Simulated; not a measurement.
Debugging a charge-density difference against the sublattices of LuPt₃, space group Pm-3m (the DFT code, driven from Python).

The script, `run_drho.py`:
```python
"""Density of LuPt3 less that of its sublattices."""

import dft as az
import numpy as np

VECTORS = np.array([
    [4.027, 0.0, 0.0],
    [0.0, 4.027, 0.0],
    [0.0, 0.0, 4.027],
])
SITES = [
    ("Lu", (0.0, 0.0, 0.0)),
    ("Pt", (0.0, 0.5, 0.5)),
    ("Pt", (0.5, 0.0, 0.5)),
    ("Pt", (0.5, 0.5, 0.0)),
]


def crystal_on(cell):
    crystal = az.Crystal(lattice=az.Lattice.of(cell))
    for symbol, position in SITES:
        crystal = crystal.atom(symbol, position)
    return crystal

# one cutoff and one grid for all runs, so that the fields can be subtracted
def solve(crystal):
    return (
        crystal.calculation()
        .functional(az.Functional.LDA)
        .occupations("fermi_dirac")
        .basis(460, grid_basis="typed")
        .kpoints(6, 6, 6)
        .density()
        .run(threads=1)
    )


whole = solve(crystal_on(VECTORS))
difference = whole.density().channels[0].density_e_per_ang3.copy()
binding = whole.report["free_energy_ev"]
for element in ["Lu", "Pt"]:
    part = az.Crystal(lattice=az.Lattice.of(VECTORS))
    for symbol, position in SITES:
        if symbol == element:
            part = part.atom(symbol, position)
    alone = solve(part)
    difference -= alone.density().channels[0].density_e_per_ang3
    binding -= alone.report["energy"]
    print(f"{element} sublattice: {alone.report['n_electrons']:g} electrons, {alone.report['n_iterations']} iterations")

voxel = abs(np.linalg.det(VECTORS)) / difference.size
print(f"energy of the crystal less its unpolarised sublattices: {binding / len(SITES):.4f} eV/atom")
print(f"net charge of the difference {difference.sum() * voxel:.5f} e, charge rearranged {0.5 * np.abs(difference).sum() * voxel:.3f} e")
print(f"extremes {difference.min():.4f} and {difference.max():.4f} e/A^3")
for (symbol, position) in SITES:
    index = tuple(int(round(p * n)) % n for p, n in zip(position, difference.shape))
    print(f"  change of the pseudo-density at the grid point nearest {symbol}: {difference[index]:+.4f} e/A^3")
profile = difference.mean(axis=(0, 1))
print("planar mean along the third vector:", np.round(profile[:: max(len(profile) // 12, 1)], 4))
```

Output of `python run_drho.py`:
```text
Traceback (most recent call last):
  File "run_drho.py", line 48, in <module>
    binding -= alone.report["energy"]
               ~~~~~~~~~~~~^^^^^^^^^^
KeyError: 'energy'
```

Why does it end like this?

The fault: the report has no such key (the free energy stands under free_energy_ev). The change:

```diff
--- before
+++ after
@@ -47,3 +47,3 @@
     difference -= alone.density().channels[0].density_e_per_ang3
-    binding -= alone.report["energy"]
+    binding -= alone.report["free_energy_ev"]
     print(f"{element} sublattice: {alone.report['n_electrons']:g} electrons, {alone.report['n_iterations']} iterations")
```

The mended script runs so:

Output of `python run_drho.py`:
```text
Lu sublattice: 25 electrons, 7 iterations
Pt sublattice: 54 electrons, 6 iterations
energy of the crystal less its unpolarised sublattices: -2.2780 eV/atom
net charge of the difference -0.00000 e, charge rearranged 0.460 e
extremes -0.1979 and 0.0739 e/A^3
  change of the pseudo-density at the grid point nearest Lu: -0.1526 e/A^3
  change of the pseudo-density at the grid point nearest Pt: -0.0009 e/A^3
  change of the pseudo-density at the grid point nearest Pt: -0.0009 e/A^3
  change of the pseudo-density at the grid point nearest Pt: -0.0009 e/A^3
planar mean along the third vector: [-0.0092  0.0037  0.0076  0.0069  0.006  -0.0007 -0.0106 -0.0083 -0.0083
 -0.0106 -0.0007  0.006   0.0069  0.0076  0.0037]
```

What to keep in mind:
- For a metal this k-point mesh is coarse: on a finer one energies can move by several to tens of meV an atom and pressures by half a GPa or more, differences at one mesh by less.
- Spin-orbit coupling, which matters for elements this heavy, is left out.
- The fields are valence quantities on the plane-wave grid; their values near the nuclei depend on the potentials.
- The structure is a deposited one; some such entries were measured under pressure or heat, so a shift against it needn't be the functional's error alone.
- Charge moved counts every rearrangement, bonding and polarisation too, and is no transfer between atoms; the bare sublattices are artificial references. Values near the nuclei depend on the potentials.
- The whole script took 6.9 s on 1 thread of Arm Neoverse V2 (shared host), peak memory 0.43 GiB.
